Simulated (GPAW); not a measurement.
# InP (F-43m) in GPAW: a series of runs, part 2 of 2

GPAW 26.7.0.

## Step 4: Band structure, PBE

File run.py:

```python
import spglib
from ase import Atoms
from ase.dft.bandgap import bandgap
from ase.io import read, write
from gpaw import GPAW

atoms = read('InP.cif')
cell, positions, numbers = spglib.find_primitive(
    (atoms.cell[:], atoms.get_scaled_positions(), atoms.numbers), symprec=1e-4)
atoms = Atoms(numbers, cell=cell, scaled_positions=positions, pbc=True)

calc = GPAW(mode='lcao',
            h=0.2,
            basis='dz(dzp)',
            xc='PBE',
            kpts={'size': (6, 6, 6), 'gamma': True},
            occupations={'name': 'fermi-dirac', 'width': 0.05},
            convergence={'density': 1e-05, 'energy': 1e-05},
            maxiter=150,
            txt='gpaw.txt')
atoms.calc = calc
energy = atoms.get_potential_energy()
forces = atoms.get_forces()
calc.write('gs.gpw')
write('result.traj', atoms)
print(f'Energy: {energy:.6f} eV')
print('Forces (eV/A):')
print(forces.round(4))
print('Fermi level:', round(calc.get_fermi_level(), 4), 'eV')
print(f'Gap: {bandgap(calc)[0]:.4f} eV, direct: {bandgap(calc, direct=True)[0]:.4f} eV')

path = atoms.cell.bandpath('GXWKGLUWLK,UX', npoints=100, eps=1e-4)
bs_calc = calc.fixed_density(kpts=path, symmetry='off', txt='bands.txt')
bs = bs_calc.band_structure()
bs.write('bs.json')
print(f'Gap on the path: {bandgap(bs_calc)[0]:.4f} eV')
```

File InP.cif:

```cif
data_InP
_cell_length_a 5.86100000
_cell_length_b 5.86100000
_cell_length_c 5.86100000
_cell_angle_alpha 90.00000000
_cell_angle_beta 90.00000000
_cell_angle_gamma 90.00000000
_space_group_name_H-M_alt 'F-43m'
_space_group_name_Hall 'F -4 2 3'
_space_group_IT_number 216
loop_
_space_group_symop_operation_xyz
'x,y,z'
'y,-x,-z'
'-x,-y,z'
'-y,x,-z'
'x,-y,-z'
'y,x,z'
'-x,y,-z'
'-y,-x,z'
'z,x,y'
'-z,y,-x'
'z,-x,-y'
'-z,-y,x'
'-z,x,-y'
'z,y,x'
'-z,-x,y'
'z,-y,-x'
'y,z,x'
'-x,-z,y'
'-y,z,-x'
'x,-z,-y'
'-y,-z,x'
'x,z,y'
'y,-z,-x'
'-x,z,-y'
'x,y+1/2,z+1/2'
'y,-x+1/2,-z+1/2'
'-x,-y+1/2,z+1/2'
'-y,x+1/2,-z+1/2'
'x,-y+1/2,-z+1/2'
'y,x+1/2,z+1/2'
'-x,y+1/2,-z+1/2'
'-y,-x+1/2,z+1/2'
'z,x+1/2,y+1/2'
'-z,y+1/2,-x+1/2'
'z,-x+1/2,-y+1/2'
'-z,-y+1/2,x+1/2'
'-z,x+1/2,-y+1/2'
'z,y+1/2,x+1/2'
'-z,-x+1/2,y+1/2'
'z,-y+1/2,-x+1/2'
'y,z+1/2,x+1/2'
'-x,-z+1/2,y+1/2'
'-y,z+1/2,-x+1/2'
'x,-z+1/2,-y+1/2'
'-y,-z+1/2,x+1/2'
'x,z+1/2,y+1/2'
'y,-z+1/2,-x+1/2'
'-x,z+1/2,-y+1/2'
'x+1/2,y,z+1/2'
'y+1/2,-x,-z+1/2'
'-x+1/2,-y,z+1/2'
'-y+1/2,x,-z+1/2'
'x+1/2,-y,-z+1/2'
'y+1/2,x,z+1/2'
'-x+1/2,y,-z+1/2'
'-y+1/2,-x,z+1/2'
'z+1/2,x,y+1/2'
'-z+1/2,y,-x+1/2'
'z+1/2,-x,-y+1/2'
'-z+1/2,-y,x+1/2'
'-z+1/2,x,-y+1/2'
'z+1/2,y,x+1/2'
'-z+1/2,-x,y+1/2'
'z+1/2,-y,-x+1/2'
'y+1/2,z,x+1/2'
'-x+1/2,-z,y+1/2'
'-y+1/2,z,-x+1/2'
'x+1/2,-z,-y+1/2'
'-y+1/2,-z,x+1/2'
'x+1/2,z,y+1/2'
'y+1/2,-z,-x+1/2'
'-x+1/2,z,-y+1/2'
'x+1/2,y+1/2,z'
'y+1/2,-x+1/2,-z'
'-x+1/2,-y+1/2,z'
'-y+1/2,x+1/2,-z'
'x+1/2,-y+1/2,-z'
'y+1/2,x+1/2,z'
'-x+1/2,y+1/2,-z'
'-y+1/2,-x+1/2,z'
'z+1/2,x+1/2,y'
'-z+1/2,y+1/2,-x'
'z+1/2,-x+1/2,-y'
'-z+1/2,-y+1/2,x'
'-z+1/2,x+1/2,-y'
'z+1/2,y+1/2,x'
'-z+1/2,-x+1/2,y'
'z+1/2,-y+1/2,-x'
'y+1/2,z+1/2,x'
'-x+1/2,-z+1/2,y'
'-y+1/2,z+1/2,-x'
'x+1/2,-z+1/2,-y'
'-y+1/2,-z+1/2,x'
'x+1/2,z+1/2,y'
'y+1/2,-z+1/2,-x'
'-x+1/2,z+1/2,-y'
loop_
_atom_site_label
_atom_site_type_symbol
_atom_site_symmetry_multiplicity
_atom_site_Wyckoff_symbol
_atom_site_fract_x
_atom_site_fract_y
_atom_site_fract_z
_atom_site_occupancy
In1 In 4 a 0.0000000000 0.0000000000 0.0000000000 1
P1 P 4 c 0.2500000000 0.2500000000 0.2500000000 1
```

Potentials or basis: GPAW PAW data sets (gpaw-data 1.2.1), lcao:dz(dzp).

Started as:

```
$ OMP_NUM_THREADS=1 python run.py
```

The run converged, but some of its settings lie outside the range that counts as converged, so its numbers aren't taken as properties of the crystal.

Results:

```
Free energy             : -7.4916 eV
Band gap on the k mesh  : 0.74 eV, direct
Band gap along the path : 0.74 eV, direct
```

Caveat: the real-space grid adds noise to forces; spin-orbit coupling is left out, which moves the levels of the heavy elements; the basis of atomic orbitals isn't converged, which shifts pressures, moduli and gaps.

## Step 5: Band structure, vdW-DF, spin-orbit coupling, no magnetisation

run.py, as its differences from that of step 4:

```diff
@@ -1 +1,2 @@
+import numpy as np
 import spglib
@@ -4,3 +5,4 @@
 from ase.io import read, write
-from gpaw import GPAW
+from gpaw import GPAW, PW
+from gpaw.spinorbit import soc_eigenstates
 
@@ -11,8 +13,7 @@
 
-calc = GPAW(mode='lcao',
-            h=0.2,
-            basis='dz(dzp)',
-            xc='PBE',
+calc = GPAW(mode=PW(600),
+            xc={'name': 'vdW-DF', 'backend': 'libvdwxc'},
             kpts={'size': (6, 6, 6), 'gamma': True},
             occupations={'name': 'fermi-dirac', 'width': 0.05},
+            nbands=18,
             convergence={'density': 1e-05, 'energy': 1e-05},
@@ -32,3 +33,4 @@
 path = atoms.cell.bandpath('GXWKGLUWLK,UX', npoints=100, eps=1e-4)
-bs_calc = calc.fixed_density(kpts=path, symmetry='off', txt='bands.txt')
+bs_calc = calc.fixed_density(kpts=path, symmetry='off', nbands=30,
+                             convergence={'bands': 'CBM+6.0', 'eigenstates': 1e-6}, txt='bands.txt')
 bs = bs_calc.band_structure()
@@ -36 +38,7 @@
 print(f'Gap on the path: {bandgap(bs_calc)[0]:.4f} eV')
+
+soc = soc_eigenstates(bs_calc, theta=90, phi=45)
+np.savetxt('soc_bands.dat', soc.eigenvalues(), fmt='%.4f')
+mesh = soc_eigenstates('gs.gpw', theta=90, phi=45)
+np.savetxt('soc_mesh.dat', mesh.eigenvalues(), fmt='%.4f')
+print('Fermi level with spin-orbit coupling:', round(mesh.fermi_level, 4), 'eV')
```

InP.cif is that of step 4.

Potentials or basis: GPAW PAW data sets (gpaw-data 1.2.1), pw.

Started as:

```
$ OMP_NUM_THREADS=1 python run.py
```

Hardware: 1 thread of Arm Neoverse V2, shared host.

Results (log left out):

```yaml
Free_energy: -77.8651 eV
Band_gap_on_the_k_mesh: 0.75 eV, direct
Band_gap_along_the_path: 0.75 eV, direct
```

Levels at the corners of the path, in eV from the valence-band top:
| point | band 14 | band 15 | band 16 | band 17 | band 18 | band 19 | band 20 | band 21 | band 22 | band 23 |
| --- | --- | --- | --- | --- | --- | --- | --- | --- | --- | --- |
| Γ | -0.10 | 0.00 | 0.00 | 0.00 | 0.00 | 0.75 | 0.75 | 3.79 | 3.79 | 4.29 |
| X | -5.70 | -2.37 | -2.37 | -2.27 | -2.27 | 1.86 | 1.86 | 2.34 | 2.34 | 9.27 |
| W | -5.55 | -3.02 | -2.93 | -2.87 | -2.82 | 4.35 | 4.35 | 4.36 | 4.38 | 5.47 |
| K | -5.56 | -3.33 | -3.23 | -1.95 | -1.94 | 2.44 | 2.45 | 4.41 | 4.43 | 7.45 |
| Γ | -0.10 | 0.00 | 0.00 | 0.00 | 0.00 | 0.75 | 0.75 | 3.79 | 3.79 | 4.29 |
| L | -5.68 | -1.05 | -1.05 | -0.93 | -0.93 | 1.56 | 1.56 | 4.75 | 4.75 | 4.93 |
| U | -5.56 | -3.33 | -3.23 | -1.95 | -1.94 | 2.44 | 2.45 | 4.41 | 4.43 | 7.45 |
| W | -5.55 | -3.02 | -2.93 | -2.87 | -2.82 | 4.35 | 4.35 | 4.36 | 4.38 | 5.47 |
| L | -5.68 | -1.05 | -1.05 | -0.93 | -0.93 | 1.56 | 1.56 | 4.75 | 4.75 | 4.93 |
| K | -5.56 | -3.33 | -3.23 | -1.95 | -1.94 | 2.44 | 2.45 | 4.41 | 4.43 | 7.45 |
| U | -5.56 | -3.33 | -3.23 | -1.95 | -1.94 | 2.44 | 2.45 | 4.41 | 4.43 | 7.45 |
| X | -5.70 | -2.37 | -2.37 | -2.27 | -2.27 | 1.86 | 1.86 | 2.34 | 2.34 | 9.27 |

Caveat: spin-orbit coupling was added after a scalar SCF, so levels and gaps hold it while energy, forces, pressure and moments don't; this program's spin-orbit splittings come out too wide for heavy elements; the PAW data sets were made with another functional, which shifts forces and pressure a little.

## Step 6: Overview

| task | level | spin | cutoff (eV) | smearing | response ecut | response k mesh | response bands | kernels | coarser k mesh | gap on the mesh (eV) |
| --- | --- | --- | --- | --- | --- | --- | --- | --- | --- | --- |
| dielectric tensor | PBE | off | 450 | fermi-dirac 0.001 eV | 80 eV | 20 × 20 × 20 | 29 | ["RPA", "LR0.1", "ALDA"] | 14 × 14 × 14 | 0.71 |
| equation of state | r2SCAN | off | 600 | fermi-dirac 0.05 eV | - | - | - | - | - | - |
| band structure | vdW-DF | SOC, no magnetisation | 600 | fermi-dirac 0.05 eV | - | - | - | - | - | 0.75 |

Alike in all rows: potentials or basis GPAW PAW data sets (gpaw-data 1.2.1), pw; cell as given; k mesh 6 × 6 × 6.

Caveats: the PAW data sets were made with another functional, which shifts forces and pressure a little (some runs); the long-wavelength limit can be off by a per cent or two (some runs); spin-orbit coupling is left out, which moves the levels of the heavy elements (some runs); spin-orbit coupling was added after a scalar SCF, so levels and gaps hold it while energy, forces, pressure and moments don't (some runs); this program's spin-orbit splittings come out too wide for heavy elements (some runs).

Total energies depend on the potentials used, so only differences within one code and one set of settings carry meaning.

## Step 7: How close it comes

Step 2. A measured gap of InP is 1.4236 eV (direct; 1.6 K; a printed reference work, data compilation); the calculated 0.71 eV misses it by -0.72 eV. Spin-orbit coupling on In is left out. The value is that of PBE on a finite k mesh, which can miss the band edges, without temperature or zero-point motion. Semilocal functionals fall short of measured gaps as a rule. Against the measured high-frequency dielectric constant of InP, 9.61 (300 K; a printed reference work, textbook), the calculated 10.29 is off by +7.0 %.

Step 5. Measured gap of InP: 1.4236 eV (direct; 1.6 K; a printed reference work, data compilation). This calculation gives 0.75 eV (-0.67 eV). The value is that of vdW-DF, without temperature or zero-point motion.
